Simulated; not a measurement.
Computed with an electronic-structure code, DFT PBE, scalar-relativistic, plane waves, PAW. All cells share a 420 eV cutoff and Γ-centred k meshes spaced about 0.3 Å⁻¹ or finer (0.25 for metals, 2π included). No spin polarisation in the final relaxations.

All energies are static (0 K, no zero-point motion). All come from trial cells, and lower structures may exist.

Question: These unrelaxed guesses for CaB6 are each relaxed within their symmetry. Order them by the energy at which they end, lowest first.
1.

Space group Pm-3m (No. 221). a = 4.047 Å, b = 4.047 Å, c = 4.047 Å, α = 90.00°, β = 90.00°, γ = 90.00°
```json
{"atom": "Ca", "site": "1a", "symmetry": "m-3m", "x": "0.0000", "y": "0.0000", "z": "0.0000"}
{"atom": "B", "site": "6f", "symmetry": "4m.m", "x": "0.2070", "y": "0.5000", "z": "0.5000"}
```

2.

Space group P4 (No. 75). a = 4.161 Å, b = 4.161 Å, c = 4.452 Å, α = 90.00°, β = 90.00°, γ = 90.00°
```json
{"atom": "Ca", "site": "1a", "symmetry": "4..", "x": "0.0000", "y": "0.0000", "z": "0.0604"}
{"atom": "B", "site": "4d", "symmetry": "1", "x": "0.8008", "y": "0.9162", "z": "0.4558"}
{"atom": "B", "site": "2c", "symmetry": "2..", "x": "0.0000", "y": "0.5000", "z": "0.7525"}
```

3.

Space group P-1 (No. 2). a = 3.058 Å, b = 3.756 Å, c = 6.747 Å, α = 76.91°, β = 86.77°, γ = 68.89°
| atom | site | symmetry | x | y | z |
| --- | --- | --- | --- | --- | --- |
| Ca | 1g | -1 | 0.0000 | 0.5000 | 0.5000 |
| B | 2i | 1 | 0.4685 | 0.3584 | 0.7329 |
| B | 2i | 1 | 0.2831 | 0.0904 | 0.3184 |
| B | 1d | -1 | 0.5000 | 0.0000 | 0.0000 |
| B | 1f | -1 | 0.5000 | 0.0000 | 0.5000 |

Answer: 1 (ends in Pm-3m, 0 meV/atom), 3 (ends in Pmmm, 0.54 eV/atom), 2 (ends in P4/mmm, 0.69 eV/atom).

With atoms moved at random, Pm-3m came back. Without a clear test, and held by symmetry: Pmmm and P4/mmm. The Pm-3m cell has the structure into which a cell as deposited in COD relaxes. Bands overlap only slightly here, and a semilocal functional can close a small real gap. Some candidate types were left out of the draw beforehand, so a known form may be missing.

Run times: 8 of the runs behind this (inputs of 7 atoms; 1 unconverged or failed) lasted 3.8 to 55 s of wall time each (median 17 s), on one thread of Intel Xeon at 2.3 GHz. Launch command: `dft run input.yaml --threads 1 --pin off --max-ram 2560MiB --backend cpu --events-out ev --progress --plain --runs-dir out`. The hosts were shared with other jobs. The program was a development build.
